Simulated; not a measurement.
## Calculated In-115 nuclear quadrupole resonance for ZnIn2O4

Cell: a Materials Project structure (computed, not necessarily an observed phase), atoms as given.

```cif
data_ZnIn2O4
_symmetry_space_group_name_H-M 'Fd-3m:1'
_symmetry_Int_Tables_number 227
_cell_length_a 9.0552
_cell_length_b 9.0552
_cell_length_c 9.0552
_cell_angle_alpha 90.000
_cell_angle_beta 90.000
_cell_angle_gamma 90.000
loop_
_atom_site_label
_atom_site_type_symbol
_atom_site_symmetry_multiplicity
_atom_site_Wyckoff_symbol
_atom_site_fract_x
_atom_site_fract_y
_atom_site_fract_z
Zn Zn 8 a 0.7500 0.7500 0.2500
In In 16 d 0.3750 0.3750 0.6250
O O 32 e 0.8811 0.8811 0.3811
```

One atom of each set is listed; the run and its k-mesh use a cell of 14 atoms with edges of 6.40, 6.40, 6.40 Å.

All values are calculated (DFT, r2SCAN, plane waves and PAW (field gradients read without the response of the frozen cores, which leaves them typically 4 to 6 % off), scalar-relativistic, 500 eV cutoff, Γ-centred 5×5×5 k-points, Fermi–Dirac smearing 0.02 eV), not measured.

In-115: I = 9/2, Q = 772.0 mb (year-2017 value). Static lattice, zero field.

Q: Predict the zero-field In-115 lines of each site.

A: For I = 9/2 and η = 0 the lines are |C_Q|/24 times 1, 2, 3 and 4; η shifts the lowest up most.

```tsv
site	atoms	V_zz (10²¹ V/m²)	C_Q (MHz)	η	line frequencies (MHz)
In	4	-2.38	-44.3	0.00	1.85, 3.69, 5.54, 7.39
```

Q: And for ¹¹³In (I = 9/2, Q = 761.0 mb) on In?

A: C_Q scales with Q to -43.7 MHz, with lines at 1.82, 3.64, 5.46, 7.28 MHz.

An axis of threefold or higher order runs through In, so V_zz lies along it and η is zero.

At this cell the r2SCAN pressure is -7 GPa, so with r2SCAN the cell would shrink if it were relaxed. The entry's cell may itself be off. Without spin–orbit coupling (the program notes it for In) the gradients can shift by some per cent, and by up to a factor of two, as the program warns.

Hardware: 1 thread of AMD EPYC 9R45 (Zen 5) (x86_64; 16 cores open to the job, memory cap 3.0 GiB, no GPU), a shared host with a load of 0.2 a core. Wall time 7.2 s, CPU time 7.1 s, peak memory 1.1 GiB.
